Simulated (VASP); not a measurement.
# GaAs: single point with PBE

GaAs:

```
CELL_PARAMETERS angstrom
3.99359 0.00000 0.00000
-1.99680 3.45855 0.00000
0.00000 0.00000 6.58611
ATOMIC_POSITIONS crystal
As 0.66667 0.33333 0.87402
As 0.33333 0.66667 0.37402
Ga 0.66667 0.33333 0.49998
Ga 0.33333 0.66667 0.99998
```

Measurements of this composition are mostly on another form, of space group No. 216.

| Property | Result |
| --- | --- |
| Program | VASP 6.6.1 |
| Task | single point |
| Functional | PBE |
| Potentials or basis | VASP PAW PBE potentials, release 64 (As, Ga_d) |
| Cutoff | 520 eV |
| k mesh | 8 × 8 × 4 |
| Occupations | gaussian, width 0.026 eV |
| Spin | no spin polarisation |
| Further INCAR settings | ALGO = Normal; EDIFF = 1e-07 |

```
Pressure               : 2.9 GPa
Largest force          : 0.015 eV/Å
Band gap on the k mesh : 0.47 eV, direct
```

Forces in eV/Å, atoms in the order of the input:
```
As   0.000  0.000 -0.015
As   0.000  0.000 -0.015
Ga   0.000  0.000  0.015
Ga   0.000  0.000  0.015
```

Stress tensor (GPa, compression positive):
```
2.96 0.00 0.00
0.00 2.96 0.00
0.00 0.00 2.85
```

Levels at points of the mesh, in eV from the valence-band top:
| k point | band 14 | band 15 | band 16 | band 17 | band 18 | band 19 | band 20 | band 21 | band 22 |
| --- | --- | --- | --- | --- | --- | --- | --- | --- | --- |
| (0.00, 0.00, 0.00) | -1.25 | -1.25 | -0.18 | 0.00 | 0.00 | 0.47 | 0.71 | 3.48 | 3.48 |
| (0.50, 0.00, 0.00) | -5.85 | -4.11 | -2.72 | -2.42 | -1.22 | 1.32 | 2.29 | 3.79 | 4.55 |
| (0.00, 0.00, 0.50) | -4.27 | -0.71 | -0.71 | -0.71 | -0.71 | 1.43 | 1.43 | 4.29 | 4.29 |
| (0.50, 0.00, 0.50) | -6.73 | -2.21 | -2.21 | -2.09 | -2.09 | 1.28 | 1.28 | 2.91 | 2.91 |

It took 2 min on 1 thread of AMD EPYC 7571 (shared host), peak memory 0.19 GiB.

A k mesh can miss the band edges.
